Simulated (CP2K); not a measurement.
InAs in CP2K: convergence with cutoff ry

Crystal: InAs.

```
CELL_PARAMETERS angstrom
4.06912 0.00000 0.00000
2.03456 3.52396 0.00000
2.03456 1.17465 3.32242
ATOMIC_POSITIONS crystal
In 0.51436 0.49839 0.48685
As 0.99246 0.00408 0.99984
```

The cell comes from a database or a generator and needn't be the stable form of this composition.

The cell isn't the ideal one: atoms moved at random, drawn with an rms of 0.05 Å.

* Program: CP2K 2026.2
* Task: single point
* Functional: r2SCAN
* Potentials or basis: POTENTIAL_UZH In GTH-SCAN-q13, As GTH-SCAN-q5; TZVP-MOLOPT-SCAN-GTH basis
* Density cutoff: 1905 eV
* k mesh: 6 × 6 × 6
* Occupations: fermi-dirac, width 0.1 eV
* Spin: no spin polarisation

These are the settings of the first run; the series varies cutoff ry, with any setting tied to it.

Hardware: 1 thread of Arm Neoverse V2, on a shared host.

Question: The values tried are 140 Ry, 200 Ry, 280 Ry, 370 Ry, 470 Ry, 570 Ry, 680 Ry, 840 Ry, 1080 Ry, loosest first. From which on does the energy stay within 1 meV/atom of the tightest run that finished?

Answer: From 200 Ry on.

```
cutoff ry  energy less the tightest run, at zero smearing (meV/atom)  pressure (GPa)  SCF cycles  CPU time (s)  peak memory (GiB)
   140 Ry                                                     -11.51           -1.40          15           120               0.27
   200 Ry                                                      -0.32           -2.13          15           120               0.28
   280 Ry                                                      -0.19           -2.14          15           110               0.31
   370 Ry                                                      -0.49           -2.13          15           110               0.32
   470 Ry                                                       0.45           -2.08          15           120               0.35
   570 Ry                                                      -0.78           -2.15          15           120               0.38
   680 Ry                                                       0.11           -2.06          15           130               0.41
   840 Ry                                                      -0.61           -2.11          15           120               0.49
  1080 Ry                                                       0.00           -2.11          15           120               0.59
```

Against the tightest run, the pressure stays within 0.1 GPa from 200 Ry on. The tightest run that finished is the yardstick and may itself not be fully converged.

Caveat, for the tightest run too: the basis of atomic orbitals isn't converged, which shifts pressures, moduli and gaps.
